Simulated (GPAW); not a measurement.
## CrN in GPAW: the effect of Hubbard term

The system is CrN.

```xyz
2
Lattice="2.6718 0.0000 0.0000 -1.3359 2.3138 0.0000 0.0000 0.0000 2.5789" Properties=species:S:1:pos:R:3 pbc="T T T"
Cr    1.3359    0.7713    1.2895
N     0.0000    1.5426    0.0000
```

The cell comes from a database or a generator and needn't be the stable form of this composition.

Alike in all runs:

| Item | Value |
| --- | --- |
| Program | GPAW 26.7.0 |
| Task | hyperfine couplings |
| Functional | PBE |
| Potentials or basis | GPAW PAW data sets (gpaw-data 1.2.1) |
| Cutoff | 680 eV |
| Basis | pw |
| k mesh | 11 × 11 × 10 |
| Occupations | fermi-dirac, width 0.05 eV |
| Spin | collinear spin, ferromagnetic start |
| Starting moments | [3.0, 0.0] μB |
| Maxiter | 150 |

| Hubbard term | pressure (GPa) |
| --- | --- |
| Cr d U = 4 eV | 79.3 |
| Cr d U = 2 eV | 17.7 |
| Cr d U = 6 eV | 87.7 |
| Cr d U = 3 eV | 72.8 |
| Cr d U = 8 eV | 95.4 |
| Cr d U = 5 eV | ? |

What does the run with Hubbard term Cr d U = 5 eV give?

Pressure 83.7 GPa.

Worked out: The pressure follows no smooth curve through the other rows.

Caveats: the cutoff is short for stress and forces, so pressures can be off by a GPa or more; the dipolar part lacks the spin inside other atoms' spheres; a cell with one magnetic atom can't hold antiferromagnetic order, which such compounds often take; the pressure on the cell as given is tens of GPa (some runs).

Cost: 6 timed runs behind this (inputs of 2 atoms) took 47 to 59 s of wall time each (median 49 s), on one thread of Arm Neoverse V2. The hosts were shared, so the times are rough.
